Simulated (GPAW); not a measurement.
Runs of GPAW 26.7.0 on TePb. Symmetry: Pm-3m, No. 221, cubic system. The conventional cell has a = 4.002 Å, b = 4.002 Å, c = 4.002 Å, α = 90.00°, β = 90.00°, γ = 90.00°. Pb (site symmetry m-3m) has 8 Te at 3.47 Å as nearest neighbours. Te (site symmetry m-3m) is surrounded by 8 Pb at 3.47 Å. Measurements of this composition are mostly on another form, of space group No. 225.

```tsv
task	level	potentials or basis	cell	optimizer	fmax	max steps	convergence	eigensolver	gap on the mesh (eV)	pressure (GPa)	relaxed volume (Å³/atom)
relaxation of cell and atoms	LDA	the program's PAW data sets (release 1.2.1) made for this functional, pw	relaxed	BFGS	0.01 eV/Å	100	density=1e-05 forces=0.0001	-	none	0.0	(a)
relaxation of cell and atoms	BLYP	PAW data sets generated in the run's folder for this functional, pw	relaxed	BFGS	0.01 eV/Å	60	density=1e-05 forces=0.0001	davidson	none	0.0	(b)
relaxation of cell and atoms	PBEsol	PAW data sets generated in the run's folder for this functional, pw	relaxed	FIRE	0.02 eV/Å	60	density=1e-05 forces=0.0001	-	none	0.0	29.77
band structure	PBEsol	PAW data sets generated in the run's folder for this functional, pw	as given	-	-	-	-	-	-	-2.9	-
band structure	LDA	the program's PAW data sets (release 1.2.1) made for this functional, pw	as given	-	-	-	-	-	-	-4.2	-
```

Alike in all rows: no spin polarisation; k mesh 7 × 7 × 7; cutoff (eV) 600; smearing fermi-dirac 0.05 eV.

Question: Estimate the missing entries.

Answer: (a) 28.88; (b) 34.88.

Caveats: the real-space grid changes only in steps as the cell moves (some runs); spin-orbit coupling is left out, which moves the levels of the heavy elements (some runs).

A k mesh can miss the band edges, and the runs leave out spin-orbit coupling on Pb, Te.

A gap of «none» marks a metal or a gap under the smearing width.

Runs at the PBE level aren't shown here.

Wall times with 2 atoms in the input: LDA band structure, 81 s; LDA cell relaxation, 86 s; PBEsol band structure, 87 s; BLYP cell relaxation, 94 s; PBEsol cell relaxation, 1.9 min. They ran on one thread of Arm Neoverse N1. Each time covers all that its run computed. The hosts were shared, so the times are rough.
